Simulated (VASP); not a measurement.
**GeSe: relaxation of the atoms with rev-vdW-DF2**

The system is GeSe, a slab with vacuum.

```
CELL_PARAMETERS angstrom
3.88979 0.00000 0.00000
0.00000 4.38580 0.00000
0.00000 0.00000 28.77787
ATOMIC_POSITIONS crystal
Ge 0.25000 0.11072 0.26062
Ge 0.75000 0.61072 0.35730
Ge 0.25000 0.38928 0.45166
Ge 0.75000 0.88928 0.54834
Ge 0.25000 0.11072 0.64270
Ge 0.75000 0.61072 0.73938
Se 0.75000 0.50429 0.26887
Se 0.25000 0.00429 0.34905
Se 0.75000 0.99571 0.45991
Se 0.25000 0.49571 0.54009
Se 0.75000 0.50429 0.65095
Se 0.25000 0.00429 0.73113
```

```json
{
 "Program": "VASP 6.6.1",
 "Task": "relaxation of the atoms",
 "Functional": "rev-vdW-DF2",
 "Potentials or basis": "VASP PAW PBE potentials, release 64 (Ge_d, Se)",
 "Cutoff": "520 eV",
 "k mesh": "7 × 6 × 1",
 "Occupations": "gaussian, width 0.03 eV",
 "Spin": "no spin polarisation",
 "Dipole correction": "yes",
 "Further INCAR settings": "ALGO = Normal; EDIFF = 1e-06; IBRION = 2; EDIFFG = -0.02; NSW = 80"
}
```

```json
{
 "Energy gained by relaxing": "1.6 meV/atom",
 "Ionic steps": "12",
 "Largest force after relaxing": "0.010 eV/Å",
 "Band gap on the k mesh": "0.99 eV, indirect (least direct gap 1.19 eV)"
}
```

Forces in eV/Å, atoms in the order of the input:
```
Ge   0.000  0.006 -0.002
Ge   0.000  0.001 -0.004
Ge   0.000  0.002  0.003
Ge   0.000  0.002 -0.003
Ge   0.000  0.001  0.004
Ge   0.000  0.006  0.002
Se   0.000  0.001 -0.005
Se   0.000 -0.010 -0.001
Se   0.000  0.000  0.000
Se   0.000  0.000  0.000
Se   0.000 -0.010  0.001
Se   0.000  0.001  0.005
```

Step by step:
```
step  energy change (eV)  largest force (eV/Å)  pressure (GPa)
   1              0.0000                0.2226           -0.09
   2             -0.0051                0.1391           -0.05
   3             -0.0078                0.0924            0.02
   4             -0.0078                0.1045            0.03
   5             -0.0101                0.0956            0.03
   6             -0.0138                0.0786            0.06
   7             -0.0132                0.1806            0.13
   8             -0.0149                0.1221            0.09
   9             -0.0169                0.0929            0.07
  10             -0.0195                0.0231            0.00
  11             -0.0195                0.0207            0.02
  12             -0.0196                0.0099            0.03
```

Final structure:
```cif
data_structure
_symmetry_space_group_name_H-M 'P 1'
_symmetry_Int_Tables_number 1
_cell_length_a 3.8898
_cell_length_b 4.3858
_cell_length_c 28.7779
_cell_angle_alpha 90.000
_cell_angle_beta 90.000
_cell_angle_gamma 90.000
_cell_volume 490.95
loop_
_atom_site_label
_atom_site_type_symbol
_atom_site_fract_x
_atom_site_fract_y
_atom_site_fract_z
_atom_site_occupancy
Ge1 Ge 0.25000 0.10655 0.26316 1
Ge2 Ge 0.75000 0.60928 0.35540 1
Ge3 Ge 0.25000 0.38964 0.45180 1
Ge4 Ge 0.75000 0.88964 0.54820 1
Ge5 Ge 0.25000 0.10928 0.64460 1
Ge6 Ge 0.75000 0.60655 0.73684 1
Se1 Se 0.75000 0.50559 0.26717 1
Se2 Se 0.25000 0.00796 0.35048 1
Se3 Se 0.75000 0.99600 0.45991 1
Se4 Se 0.25000 0.49600 0.54009 1
Se5 Se 0.75000 0.50796 0.64952 1
Se6 Se 0.25000 0.00559 0.73283 1
```

Levels at points of the mesh, in eV from the valence-band top:
```csv
k point,band 57,band 58,band 59,band 60,band 61,band 62,band 63,band 64
"(0.00, 0.00, 0.00)",-1.38,-0.63,-0.38,-0.20,0.99,1.87,2.67,2.68
"(0.00, 0.50, 0.00)",-0.43,-0.43,-0.30,-0.30,1.33,1.33,1.72,1.72
```

Run time: 51 min on 4 MPI ranks on Intel(R) Xeon(R) 6975P-C (Granite Rapids), on a shared host, peak memory 1.9 GiB a rank.

Caveat: the PAW data sets were made with another functional, which shifts forces and pressure a little.
